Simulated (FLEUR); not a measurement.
Input of a FLEUR MaX-R8.1 (patched build s14) run:

Contents of inp.xml:

```xml
<?xml version="1.0" encoding="UTF-8" standalone="no"?>
<fleurInput fleurInputVersion="0.39">
   <comment>
      HfS2                                                                                                
   </comment>
   <calculationSetup>
      <cutoffs Kmax="3.5" Gmax="17.5" GmaxXC="17.5" numbands="0"/>
      <scfLoop itmax="60" minDistance="0.00001" maxIterBroyd="15" imix="Anderson" alpha="0.05" precondParam="0.0" spinf="2.0"/>
      <coreElectrons ctail="T" frcor="F" kcrel="0" coretail_lmax="0"/>
      <xcFunctional name="pbe" relativisticCorrections="F"/>
      <magnetism jspins="1"/>
      <soc l_soc="F" theta="0.0" phi="0.0" spav="F"/>
      <expertModes spex="0" secvar="F"/>
      <geometryOptimization l_f="F" forcealpha="1.0" forcemix="BFGS" epsdisp="0.00001" epsforce="0.00001"/>
      <ldaU l_linMix="F" mixParam="0.05" spinf="1.0"/>
   </calculationSetup>
   <cell>
      <bzIntegration valenceElectrons="38.0" mode="hist" fermiSmearingEnergy="0.00183747">
         <kPointListSelection listName="default-1"/>
         <!-- k-points included here -->
         <xi:include xmlns:xi="http://www.w3.org/2001/XInclude" href="kpts.xml"> </xi:include>
      </bzIntegration>
      <!-- symmetry operations included here -->
      <xi:include xmlns:xi="http://www.w3.org/2001/XInclude" href="sym.xml"> </xi:include>
      <bulkLattice scale="1.0">
         <bravaisMatrix>
            <row-1>    6.8779684857168366     0.0000000000000000     0.0000000000000000</row-1>
            <row-2>   -3.4389842428584183     5.9564954350137267     0.0000000000000000</row-2>
            <row-3>    0.0000000000000000     0.0000000000000000    11.4433545987063034</row-3>
         </bravaisMatrix>
      </bulkLattice>
   </cell>
   <atomSpecies>
      <species name="Hafnium (Hf)" element="Hf" atomicNumber="72">
         <mtSphere radius="2.59" gridPoints="857" logIncrement="0.016"/>
         <atomicCutoffs lmax="9" lnonsphr="7"/>
         <electronConfig flipSpins="F">
            <coreConfig>(1s1/2) (2s1/2) (2p1/2) (2p3/2) (3s1/2) (3p1/2) (3p3/2) (4s1/2) (3d3/2) (3d5/2) (4p1/2) (4p3/2) (4d3/2) (4d5/2)</coreConfig>
            <valenceConfig>(5s1/2) (5p1/2) (5p3/2) (6s1/2) (4f5/2) (4f7/2) (5d3/2) (5d5/2)</valenceConfig>
            <stateOccupation state="(5d3/2)" spinUp="0.400000" spinDown="0.400000"/>
            <stateOccupation state="(5d5/2)" spinUp="0.600000" spinDown="0.600000"/>
         </electronConfig>
         <energyParameters s="6" p="6" d="5" f="4"/>
         <lo type="SCLO" l="0" n="5" eDeriv="0"/>
         <lo type="SCLO" l="1" n="5" eDeriv="0"/>
         <lo type="SCLO" l="2" n="5" eDeriv="2"/>
         <lo type="SCLO" l="3" n="4" eDeriv="2"/>
      </species>
      <species name="Sulfur (S)" element="S" atomicNumber="16">
         <mtSphere radius="1.85" gridPoints="613" logIncrement="0.019"/>
         <atomicCutoffs lmax="6" lnonsphr="4"/>
         <electronConfig flipSpins="F">
            <coreConfig>(1s1/2) (2s1/2) (2p1/2) (2p3/2)</coreConfig>
            <valenceConfig>(3s1/2) (3p1/2) (3p3/2)</valenceConfig>
            <stateOccupation state="(3p1/2)" spinUp="0.666667" spinDown="0.666667"/>
            <stateOccupation state="(3p3/2)" spinUp="1.333333" spinDown="1.333333"/>
         </electronConfig>
         <energyParameters s="3" p="3" d="3" f="4"/>
         <lo type="SCLO" l="0" n="3" eDeriv="2"/>
         <lo type="SCLO" l="1" n="3" eDeriv="2"/>
         <lo type="SCLO" l="2" n="3" eDeriv="2"/>
         <lo type="SCLO" l="3" n="4" eDeriv="2"/>
      </species>
   </atomSpecies>
   <atomGroups>
      <atomGroup species="Hafnium (Hf)">
         <relPos label="                   1">.0000000000 .0000000000 .0000000000</relPos>
         <force calculate="T" relaxXYZ="TTT"/>
      </atomGroup>
      <atomGroup species="Sulfur (S)">
         <relPos label="                   2">1.000/3.000 -1.000/3.000 .2360479500</relPos>
         <relPos label="                   3">-1.000/3.000 1.000/3.000 -.2360479500</relPos>
         <force calculate="T" relaxXYZ="TTT"/>
      </atomGroup>
   </atomGroups>
   <output dos="F" band="F" slice="F">
      <checks vchk="F" cdinf="F"/>
      <bandDOS minEnergy="-.5*Htr" maxEnergy="0.5*Htr" sigma="0.015" storeEVData="T"/>
      <vacuumDOS vacdos="F" integ="F" star="F" nstars="0" locx1="0.0" locy1="0.0" locx2="0.0" locy2="0.0" nstm="0" tworkf="0.0"/>
      <unfoldingBand unfoldBand="F" supercellX="1" supercellY="1" supercellZ="1"/>
      <plotting iplot="0" polar="F">
         <plot TwoD="T" vec1="  1.0  0.0  0.0" vec2="  0.0  1.0  0.0" vec3="  0.0  0.0  1.0" zero="  0.0  0.0  0.0" file="plot"/>
      </plotting>
      <chargeDensitySlicing numkpt="0" minEigenval="0.0" maxEigenval="0.0" nnne="0" pallst="F"/>
      <specialOutput eonly="F"/>
      <magneticCircularDichroism mcd="F" energyLo="-10.0" energyUp="0.0"/>
   </output>
  <!-- We include the file relax.xml here to enable relaxations (see documentation) -->
  <xi:include xmlns:xi="http://www.w3.org/2001/XInclude" href="relax.xml"> <xi:fallback/> </xi:include>
</fleurInput>
```

Contents of crystal.txt:

```
HfS2
&input cartesian=F /
3.6396641800  0.0000000000  0.0000000000
-1.8198320900  3.1520416411  0.0000000000
0.0000000000  0.0000000000  6.0555624700
1.8897261246
1.0 1.0 1.0

3
72 0.0000000000  0.0000000000  0.0000000000
16 0.3333333333  0.6666666667  0.2360479500
16 0.6666666667  0.3333333333  0.7639520500

&kpt div1=8 div2=8 div3=5 gamma=T /
```

Contents of inp.xml (bands):

```
<?xml version="1.0" encoding="UTF-8" standalone="no"?>
<fleurInput fleurInputVersion="0.39">
   <comment>
      HfS2                                                                                                
   </comment>
   <calculationSetup>
      <cutoffs Kmax="3.5" Gmax="17.5" GmaxXC="17.5" numbands="0"/>
      <scfLoop itmax="60" minDistance="0.00001" maxIterBroyd="15" imix="Anderson" alpha="0.05" precondParam="0.0" spinf="2.0"/>
      <coreElectrons ctail="T" frcor="F" kcrel="0" coretail_lmax="0"/>
      <xcFunctional name="pbe" relativisticCorrections="F"/>
      <magnetism jspins="1"/>
      <soc l_soc="F" theta="0.0" phi="0.0" spav="F"/>
      <expertModes spex="0" secvar="F"/>
      <geometryOptimization l_f="F" forcealpha="1.0" forcemix="BFGS" epsdisp="0.00001" epsforce="0.00001"/>
      <ldaU l_linMix="F" mixParam="0.05" spinf="1.0"/>
   </calculationSetup>
   <cell>
      <bzIntegration valenceElectrons="38.0" mode="hist" fermiSmearingEnergy="0.00183747">
         <kPointListSelection listName="path-1"/>
         <!-- k-points included here -->
         <xi:include xmlns:xi="http://www.w3.org/2001/XInclude" href="kpts.xml"> </xi:include>
      </bzIntegration>
      <!-- symmetry operations included here -->
      <xi:include xmlns:xi="http://www.w3.org/2001/XInclude" href="sym.xml"> </xi:include>
      <bulkLattice scale="1.0">
         <bravaisMatrix>
            <row-1>    6.8779684857168366     0.0000000000000000     0.0000000000000000</row-1>
            <row-2>   -3.4389842428584183     5.9564954350137267     0.0000000000000000</row-2>
            <row-3>    0.0000000000000000     0.0000000000000000    11.4433545987063034</row-3>
         </bravaisMatrix>
      </bulkLattice>
   </cell>
   <atomSpecies>
      <species name="Hafnium (Hf)" element="Hf" atomicNumber="72">
         <mtSphere radius="2.59" gridPoints="857" logIncrement="0.016"/>
         <atomicCutoffs lmax="9" lnonsphr="7"/>
         <electronConfig flipSpins="F">
            <coreConfig>(1s1/2) (2s1/2) (2p1/2) (2p3/2) (3s1/2) (3p1/2) (3p3/2) (4s1/2) (3d3/2) (3d5/2) (4p1/2) (4p3/2) (4d3/2) (4d5/2)</coreConfig>
            <valenceConfig>(5s1/2) (5p1/2) (5p3/2) (6s1/2) (4f5/2) (4f7/2) (5d3/2) (5d5/2)</valenceConfig>
            <stateOccupation state="(5d3/2)" spinUp="0.400000" spinDown="0.400000"/>
            <stateOccupation state="(5d5/2)" spinUp="0.600000" spinDown="0.600000"/>
         </electronConfig>
         <energyParameters s="6" p="6" d="5" f="4"/>
         <lo type="SCLO" l="0" n="5" eDeriv="0"/>
         <lo type="SCLO" l="1" n="5" eDeriv="0"/>
         <lo type="SCLO" l="2" n="5" eDeriv="2"/>
         <lo type="SCLO" l="3" n="4" eDeriv="2"/>
      </species>
      <species name="Sulfur (S)" element="S" atomicNumber="16">
         <mtSphere radius="1.85" gridPoints="613" logIncrement="0.019"/>
         <atomicCutoffs lmax="6" lnonsphr="4"/>
         <electronConfig flipSpins="F">
            <coreConfig>(1s1/2) (2s1/2) (2p1/2) (2p3/2)</coreConfig>
            <valenceConfig>(3s1/2) (3p1/2) (3p3/2)</valenceConfig>
            <stateOccupation state="(3p1/2)" spinUp="0.666667" spinDown="0.666667"/>
            <stateOccupation state="(3p3/2)" spinUp="1.333333" spinDown="1.333333"/>
         </electronConfig>
         <energyParameters s="3" p="3" d="3" f="4"/>
         <lo type="SCLO" l="0" n="3" eDeriv="2"/>
         <lo type="SCLO" l="1" n="3" eDeriv="2"/>
         <lo type="SCLO" l="2" n="3" eDeriv="2"/>
         <lo type="SCLO" l="3" n="4" eDeriv="2"/>
      </species>
   </atomSpecies>
   <atomGroups>
      <atomGroup species="Hafnium (Hf)">
         <relPos label="                   1">.0000000000 .0000000000 .0000000000</relPos>
         <force calculate="T" relaxXYZ="TTT"/>
      </atomGroup>
      <atomGroup species="Sulfur (S)">
         <relPos label="                   2">1.000/3.000 -1.000/3.000 .2360479500</relPos>
         <relPos label="                   3">-1.000/3.000 1.000/3.000 -.2360479500</relPos>
         <force calculate="T" relaxXYZ="TTT"/>
      </atomGroup>
   </atomGroups>
   <output dos="F" band="T" slice="F">
      <checks vchk="F" cdinf="F"/>
      <bandDOS minEnergy="-.5*Htr" maxEnergy="0.5*Htr" sigma="0.015" storeEVData="T"/>
      <vacuumDOS vacdos="F" integ="F" star="F" nstars="0" locx1="0.0" locy1="0.0" locx2="0.0" locy2="0.0" nstm="0" tworkf="0.0"/>
      <unfoldingBand unfoldBand="F" supercellX="1" supercellY="1" supercellZ="1"/>
      <plotting iplot="0" polar="F">
         <plot TwoD="T" vec1="  1.0  0.0  0.0" vec2="  0.0  1.0  0.0" vec3="  0.0  0.0  1.0" zero="  0.0  0.0  0.0" file="plot"/>
      </plotting>
      <chargeDensitySlicing numkpt="0" minEigenval="0.0" maxEigenval="0.0" nnne="0" pallst="F"/>
      <specialOutput eonly="F"/>
      <magneticCircularDichroism mcd="F" energyLo="-10.0" energyUp="0.0"/>
   </output>
  <!-- We include the file relax.xml here to enable relaxations (see documentation) -->
  <xi:include xmlns:xi="http://www.w3.org/2001/XInclude" href="relax.xml"> <xi:fallback/> </xi:include>
</fleurInput>
```

Potentials or basis: all-electron, FLAPW.

Command:

```console
$ inpgen -f crystal.txt -profile veryFastHighL
$ # inp.xml edited to the form shown
$ fleur
$ fleur   # second run, on inp.xml (bands)
```

Question: Estimate the band gap along the path.

Answer: 1.18 eV, indirect (least direct gap 1.98 eV).

Question: Estimate the band gap on the k mesh.

Answer: 1.20 eV, indirect (least direct gap 1.92 eV).

Core levels (eV from the Fermi level):
```csv
atom,levels
1 Hf,"1s1/2 -65196.7, 2s1/2 -11138.6, 2p1/2 -10636.9, 2p3/2 -9444.9, 3s1/2 -2534.0, 3p1/2 -2311.9, 3p3/2 -2056.4, 4s1/2 -506.5, 3d3/2 -1680.9, 3d5/2 -1625.2, 4p1/2 -415.6, 4p3/2 -357.1, 4d3/2 -207.7, 4d5/2 -197.0"
2 S,"1s1/2 -2398.1, 2s1/2 -204.4, 2p1/2 -150.0, 2p3/2 -148.7"
3 S,"1s1/2 -2398.1, 2s1/2 -204.4, 2p1/2 -150.0, 2p3/2 -148.7"
```

Caveat: spin-orbit coupling is left out, which moves the levels of the heavy elements.

**Measured values to compare with.**

“Stress-Tuned Optical Transitions in Layered 1T-MX2 (M=Hf, Zr, Sn; X=S, Se) Crystals”, 2022, pmc:9565717 quotes, for a bulk crystal of HfS2: band gap 1.96 eV (indirect).

Against the measured gap of HfS2, 1.96 eV (indirect; quoted in “Stress-Tuned Optical Transitions in Layered 1T-MX2 (M=Hf, Zr, Sn; X=S, Se) Crystals”, 2022, pmc:9565717), the calculated 1.18 eV is off by -0.78 eV. Spin-orbit coupling on Hf is left out. The value is that of PBE, without temperature or zero-point motion. Semilocal functionals fall short of measured gaps as a rule. The cell is a database's relaxed one, not the measured one, which moves gaps too.

Time and hardware: the PBE band structure behind this (3 atoms in its input) took 33 s (wall time) on one thread of Intel Xeon 6975P-C (Granite Rapids). Launch command: `inpgen -f crystal.txt -profile veryFastHighL; fleur; fleur (bands)`. The host was shared with other jobs.
